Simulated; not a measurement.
# HfPRu (P-62m): reference runs, part 2 of 2

The steps go on from the part before.

## 3. Single point, PBEsol (atoms moved at random, drawn with an rms of 0.05 Å)

The input, input.yaml:

```yaml
crystal:
  lattice:
    - [6.3982067545, 0.0, 0.0]
    - [-3.1991033773, 5.5410095881, 0.0]
    - [0.0, 0.0, 3.76748512]
  atoms:
    - { symbol: Hf, position: [0.578329, -0.00726, 0.489312] }
    - { symbol: Hf, position: [0.423468, 0.425275, 0.497477] }
    - { symbol: Hf, position: [0.005936, 0.588525, 0.485506] }
    - { symbol: Ru, position: [0.009771, 0.252641, 0.001094] }
    - { symbol: Ru, position: [0.743951, 0.744214, -0.003136] }
    - { symbol: Ru, position: [0.23906, -0.002847, 0.005078] }
    - { symbol: P, position: [0.000386, 0.000172, 0.505676] }
    - { symbol: P, position: [0.344139, 0.678124, -0.004566] }
    - { symbol: P, position: [0.666491, 0.330546, -0.002941] }
hamiltonian:
  xc: pbesol
  pseudopotentials: { kind: paw }
kpoints:
  mp_grid: { grid: [5, 5, 7] }
scf:
  occupations: { method: fermi_dirac, width: 0.05 }
output:
  forces: true
  stress: true
  eigenvalues: true
  write_density: true
  write_potential: true
  elf: true
  volumetric_format: npy
```

Potentials or basis: built-in PAW.

Run with:

```sh
$ dft run input.yaml --threads 4 --pin off --max-ram 11264MiB --backend cpu --events-out ev --progress --plain --runs-dir out
```

The program printed:

```text
Warning: RAYON_NUM_THREADS=4 ignored (pool sized by the plan → 4); use --threads N
Engine: dft, aarch64-unknown-linux-gnu
Pseudopotentials: kind: paw
Pseudopotential: Hf, paw, valence charge 26, recommended cutoff 420 eV (normal), Hf.paw
Pseudopotential: Ru, paw, valence charge 16, recommended cutoff 420 eV (normal), Ru.paw
Pseudopotential: P, paw, valence charge 5, recommended cutoff 420 eV (normal), P.paw
Functional definition: PBEsol
  exchange = pbesol_x
  correlation = pbesol_c
Crystal: 9 atoms, lattice volume = 133.567 Å³
Basis set: ecut = 420 eV, 2641 PW (Γ), exchange–correlation on 90×90×54 points (8 copies of the dense FFT grid, shifted against one another)
Bands: 85, of which v1, the nominal top of the filled ones, is band 71 counted from 1 (70 counted from 0)
Symmetry: 1 space group operations
Space group: P1 (ITA 1), of the structure as read, at distance tolerance 5.1e-5 Å
k-points: 88 of 175 (time reversal used)
Non-local potential: Hf, projectors of the file, l = 0: 3, l = 1: 2, l = 2: 2, l = 3: 3
Non-local potential: Ru, projectors of the file, l = 0: 3, l = 1: 2, l = 2: 2, l = 3: 1
Non-local potential: P, projectors of the file, l = 0: 2, l = 1: 2, l = 2: 2
PAW form: soft (Blöchl's): semilocal exchange-correlation on the pseudo side does not see the compensation charge
PAW frozen core: Hf, regenerated for the run's functional, and the local potential with it (the file was generated under x = pbe(κ = 0.804, μ = 0.2195149727645171), c = pbe(β = 0.06672455060314922))
PAW frozen core: Ru, regenerated for the run's functional, and the local potential with it (the file was generated under x = pbe(κ = 0.804, μ = 0.2195149727645171), c = pbe(β = 0.06672455060314922))
PAW frozen core: P, regenerated for the run's functional, and the local potential with it (the file was generated under x = pbe(κ = 0.804, μ = 0.2195149727645171), c = pbe(β = 0.06672455060314922))
PAW one-centre angular grid: Hf, 590 points (default); XC on 64 Gauss nodes
PAW one-centre angular grid: Ru, 590 points (default); XC on 64 Gauss nodes
PAW one-centre angular grid: P, 110 points (default); XC on 64 Gauss nodes
Initial density: superposition of atomic densities (neutral atoms: chi_scale 0, normalization atom), corrected by the library's trained network
Initial wavefunctions: pseudopotential atomic-orbital guess
Functional: x = pbesol(κ = 0.804, μ = 0.12345679012345678), c = pbesol(β = 0.046)
SCF iter   1: F=—  HF=-66473.821134 eV  |F-HF|=—  |Δ(HF+E_count)|=         —  Δρ=6.93e-3  dr2=7.94e-2  ethr=1.77e-3  ⟨swp⟩=5.9  Hψ=25341  notcnv=0  defer=24
preconditioner: auto → Kerker (q_TF=auto, 2.753 Å⁻¹)  [metal: Δε(μ)=0.009 eV  Ē_g=14.274 eV  σ=0.050 eV  W_gap=0.04  n_scr=44 (ndim 8)  ℏωp=33.9 eV  f_vac=0.000  D(μ)=6.33/eV (n_scr^D=56)]
SCF iter   2: F=—  HF=-66473.813271 eV  |F-HF|=—  |Δ(HF+E_count)|=   7.86e-3  Δρ=3.52e-3  dr2=2.42e-2  ethr=5.63e-5  ⟨swp⟩=1.1  Hψ=8630  notcnv=0  defer=282
SCF iter   3: F=—  HF=-66473.810553 eV  |F-HF|=—  |Δ(HF+E_count)|=   2.72e-3  Δρ=6.77e-4  dr2=6.70e-4  ethr=1.71e-5  ⟨swp⟩=2.0  Hψ=8314  notcnv=0  defer=282
SCF iter   4: F=—  HF=-66473.810297 eV  |F-HF|=—  |Δ(HF+E_count)|=   2.56e-4  Δρ=3.61e-4  dr2=3.04e-4  ethr=4.76e-7  ⟨swp⟩=2.0  Hψ=12742  notcnv=0  defer=282
SCF iter   5: F=—  HF=-66473.810186 eV  |F-HF|=—  |Δ(HF+E_count)|=   1.11e-4  Δρ=1.57e-4  dr2=8.16e-5  ethr=2.16e-7  ⟨swp⟩=2.1  Hψ=11164  notcnv=0  defer=282
SCF iter   6: F=—  HF=-66473.810175 eV  |F-HF|=—  |Δ(HF+E_count)|=   1.08e-5  Δρ=4.13e-5  dr2=7.34e-6  ethr=5.79e-8  ⟨swp⟩=2.0  Hψ=11474  notcnv=0  defer=286
SCF iter   7: F=—  HF=-66473.810174 eV  |F-HF|=—  |Δ(HF+E_count)|=   1.52e-6  Δρ=1.00e-5  dr2=2.16e-7  ethr=5.21e-9  ⟨swp⟩=2.0  Hψ=12731  notcnv=0  defer=286
SCF iter   8: F=-66473.810174 eV  HF=-66473.810174 eV  |F-HF|=1.04e-7  |Δ(HF+E_count)|=   1.46e-7  Δρ=5.01e-6  dr2=4.17e-8  ethr=7.09e-11  ⟨swp⟩=13.7  Hψ=64700  notcnv=0
SCF 1 converged in 8 iterations: F = -66473.810174 eV  dr2 = 4.17e-8
SCF converged after 8 iterations
Free energy (F): -66473.810174 eV
Harris-Foulkes:  -66473.810174 eV  (|F-HF|=1.04e-7)
Internal energy: -66473.759735 eV  (E = F + TS)
E sigma→0 (E₀):  -66473.784954 eV
Entropy (-TS):   -0.050439 eV (-5.604 meV/atom)
Fermi energy:    21.149772 eV
--- Per-component energies (eV) ---
  E_band       = 115.177130
  E_kinetic    = 3050.939038
  E_local      = -20090.768333  (includes V_loc(G=0)·N_el)
  E_nonlocal   = -2579.741886
  E_hartree    = 8938.305329
  E_xc         = -1656.369606
  E_vxc        = -1712.047759  (∫ρ·V_xc dr)
  E_paw        = -32282.781907  (= ΣΔE_a)
  E_vpaw       = 3570.181996  (= ΣTr[D̂ρ^β])
  E_aug_tail   = -0.000565  (compensation charges beyond the density's cutoff)
  E_ewald      = -21857.993257
  E_core_change = 4.651451  (= ΣΔE_core)
  E_smearing   = -0.050439  (= −TS)
  E_closure    = 0.000000  (closes the sum)
  Σ components = -66473.810174   (vs F -66473.810174, Δ=0.00e0)
--- Forces (eV/Å), atoms counted from 1 ---
  atom   1  Hf     0.34378619     0.78062740     0.32220399
  atom   2  Hf    -0.21791713    -0.59513149    -0.02873885
  atom   3  Hf     0.00730645    -0.26665222     0.41996869
  atom   4  Ru    -0.50118528    -0.49596859    -0.00801894
  atom   5  Ru     0.67891509     1.14917113     0.01357889
  atom   6  Ru     0.44157306     0.18787143    -0.05128644
  atom   7  P     -0.21047058     0.14821903    -0.22039857
  atom   8  P     -0.65646528    -0.92108948    -0.21941471
  atom   9  P      0.11453335     0.01297600    -0.22789229
  max |Σ_I F_I| component: 7.59e-5 eV/Å
--- Stress (GPa, compression-positive) ---
       -2.051915      -0.314061       0.131593
       -0.314061      -3.357769       0.250296
        0.131593       0.250296      -2.035159
  P = ⅓ Tr σ = -2.4816 GPa (-24.816 kbar)
--- Band table (eV; the first three rows and the last of 88) ---
  k-point 0: bands = ["-51.4835", "-51.4413", "-51.3970", "-40.9318", "-40.9131", "-40.9050", "-21.8874", "-21.6799", "-21.6384", "-21.5054", "-21.5010", "-21.4279", "-21.4153", "-21.3592", "-21.3141", "-9.8928", "-9.7250", "-9.7077", "-9.6853", "-9.6434", "-9.6286", "-9.5499", "-9.4999", "-9.4960", "7.7823", "8.9693", "9.0726", "9.0746", "9.0818", "9.0962", "9.0968", "9.0983", "9.1064", "9.1079", "9.1106", "9.1133", "9.1150", "9.1161", "9.1201", "9.1219", "9.1257", "9.1274", "9.1282", "9.1289", "9.1300", "9.1359", "9.3032", "10.0434", "14.4041", "14.4806", "15.0373", "15.3020", "15.3574", "15.9727", "16.3637", "16.6333", "16.7981", "17.4225", "17.5769", "18.1483", "18.1876", "18.3185", "18.5743", "18.7808", "18.8422", "18.8738", "19.0210", "20.6037", "21.0775", "21.1563", "21.1949", "21.4998", "21.9804", "22.0896", "22.2037", "22.6857", "22.8288", "23.7239", "24.1783", "24.2408", "24.4707", "24.7852", "24.8628", "24.9534", "24.9953"]
  k-point 1: bands = ["-51.4834", "-51.4411", "-51.3969", "-40.9315", "-40.9127", "-40.9046", "-21.8869", "-21.6803", "-21.6387", "-21.5050", "-21.5005", "-21.4275", "-21.4184", "-21.3625", "-21.3175", "-9.8897", "-9.7216", "-9.7074", "-9.7045", "-9.6589", "-9.6436", "-9.5500", "-9.4987", "-9.4950", "7.9909", "8.9749", "9.0613", "9.0758", "9.0860", "9.0916", "9.0968", "9.0996", "9.1025", "9.1076", "9.1119", "9.1130", "9.1144", "9.1146", "9.1206", "9.1222", "9.1249", "9.1273", "9.1289", "9.1296", "9.1321", "9.1385", "9.3827", "9.9440", "14.6313", "14.6931", "14.9643", "15.4326", "15.4750", "16.0146", "16.0851", "16.4981", "16.6209", "17.4413", "17.5217", "17.8054", "17.8420", "17.9043", "18.5259", "18.7391", "18.8004", "19.4432", "19.6667", "20.7805", "20.9679", "21.1771", "21.2326", "21.5779", "21.9500", "21.9936", "22.3613", "22.7951", "22.9156", "23.1562", "23.7494", "23.8547", "24.2355", "24.9824", "25.2001", "25.2654", "26.1114"]
  k-point 2: bands = ["-51.4832", "-51.4409", "-51.3966", "-40.9309", "-40.9119", "-40.9038", "-21.8858", "-21.6813", "-21.6393", "-21.5040", "-21.4995", "-21.4267", "-21.4255", "-21.3701", "-21.3251", "-9.8827", "-9.7556", "-9.7141", "-9.6999", "-9.6919", "-9.6768", "-9.5501", "-9.4962", "-9.4926", "8.5136", "8.9929", "9.0437", "9.0817", "9.0866", "9.0934", "9.0941", "9.0979", "9.1038", "9.1073", "9.1097", "9.1110", "9.1142", "9.1162", "9.1169", "9.1194", "9.1228", "9.1291", "9.1295", "9.1309", "9.1359", "9.1697", "9.5447", "9.7329", "14.7139", "15.0950", "15.1648", "15.2149", "15.5832", "15.6951", "16.1518", "16.2212", "16.2928", "17.5355", "17.5961", "17.7262", "17.7422", "17.7650", "18.6199", "18.8601", "18.8814", "19.6760", "19.9146", "20.3162", "20.8672", "21.0191", "21.1149", "21.6092", "22.0724", "22.1298", "22.3819", "22.7985", "22.9338", "23.1905", "23.2678", "23.4219", "25.2386", "25.6437", "25.9320", "26.0246", "26.1762"]
  k-point 87: bands = ["-51.4834", "-51.4412", "-51.3969", "-40.9291", "-40.9143", "-40.9055", "-21.8853", "-21.6811", "-21.6389", "-21.5058", "-21.5015", "-21.4263", "-21.4182", "-21.3627", "-21.3176", "-9.8405", "-9.7261", "-9.6992", "-9.6616", "-9.6498", "-9.6410", "-9.6096", "-9.5257", "-9.5212", "8.4320", "8.9484", "9.0006", "9.0768", "9.0826", "9.0898", "9.0952", "9.0989", "9.1017", "9.1037", "9.1057", "9.1105", "9.1127", "9.1170", "9.1191", "9.1224", "9.1253", "9.1273", "9.1286", "9.1373", "9.1407", "9.1566", "9.3456", "9.6319", "14.0828", "14.4552", "14.7343", "15.2242", "15.6567", "15.9913", "16.2920", "16.5202", "16.6482", "17.2952", "17.8165", "17.9403", "18.0651", "18.2525", "18.8733", "19.1053", "19.2500", "19.3707", "19.6729", "19.9104", "20.4404", "21.1769", "21.3643", "21.4598", "21.8553", "22.1566", "22.6931", "22.7951", "23.6740", "23.8395", "24.0065", "24.0745", "24.4268", "25.0074", "25.2239", "25.5585", "25.8686"]
```

It took 43 s on 4 threads of Arm Neoverse V2, shared host; peak memory 1 GiB.

Results:

```
Free energy            : -66473.8102 eV
Pressure               : -2.5 GPa
Largest force          : 1.335 eV/Å
Band gap on the k mesh : none (metal or under the smearing width)
```

Forces on the atoms (eV/Å):
```
Hf   0.344  0.781  0.322
Hf  -0.218 -0.595 -0.029
Hf   0.007 -0.267  0.420
Ru  -0.501 -0.496 -0.008
Ru   0.679  1.149  0.014
Ru   0.442  0.188 -0.051
P   -0.210  0.148 -0.220
P   -0.656 -0.921 -0.219
P    0.115  0.013 -0.228
```

Stress tensor (GPa, compression positive):
```
-2.05 -0.31  0.13
-0.31 -3.36  0.25
 0.13  0.25 -2.04
```

Caveat: the PAW data sets come from PBE, with cores solved anew for the run's functional, which leaves a small shift of forces and pressure.
